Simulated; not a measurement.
**TaRu under changes of volume**

One of the cells (16.122 Å³/atom); the others are scaled copies at fixed shape and fractional positions:

```
Ta Ru
1.0
     1.65412   -2.34161    0.00000
     1.65412    2.34161    0.00000
     0.00000    0.00000    4.16242
Ta Ru
1 1
Direct
  0.50000 0.50000 0.50000
  0.00000 0.00000 0.00000
```

The cell comes from a database or a generator and needn't be the stable form of this composition.

- Program: an electronic-structure code
- Functional: LDA
- Potentials or basis: built-in PAW
- Cutoff: 420 eV (not typed: the program's choice for these potentials)
- k mesh: 10 × 10 × 7
- Occupations: fermi-dirac, width 0.05 eV
- Spin: no spin polarisation

```csv
volume (Å³/atom),energy over the lowest point (meV/atom),pressure (GPa)
15.155,0.00,1.4
15.477,3.26,-4.3
15.800,17.39,-9.4
16.122,41.22,-14.0
16.445,73.70,-18.0
16.767,113.90,-21.7
17.090,?,?
```

Problem. What does the run at 17.090 Å³/atom give?

Solution. Energy over the lowest point 160.97 meV/atom; pressure -24.9 GPa.

Worked out: A Birch-Murnaghan fit of order 3 (a polynomial in V^(-2/3)) to the other rows has its minimum at 15.22 Å³/atom with B0 = V·E''(V) = 278 GPa and B' = 4.3 at fixed shape and positions, which overstates the stiffness. It gives 161.11 meV/atom at 17.090 Å³/atom, against the run's 160.97, and -dE/dV = -25.0 GPa, against -24.9.

Energies are extrapolated to zero smearing.

Caveats: the PAW data sets come from PBE, with cores solved anew for the run's functional, which leaves a small shift of forces and pressure.

Timing: 7 timed runs behind this (LDA single point; inputs of 2 atoms) took 7.3 to 15 s of wall time each (median 9.3 s), on 2 threads of Intel Xeon at 2.5 GHz (Skylake/Cascade Lake). Launch command: `dft run input.yaml --threads 2 --pin off --max-ram 5632MiB --backend cpu --events-out ev --progress --plain --runs-dir out`. The hosts were shared, so the times are rough. The program was a development build.
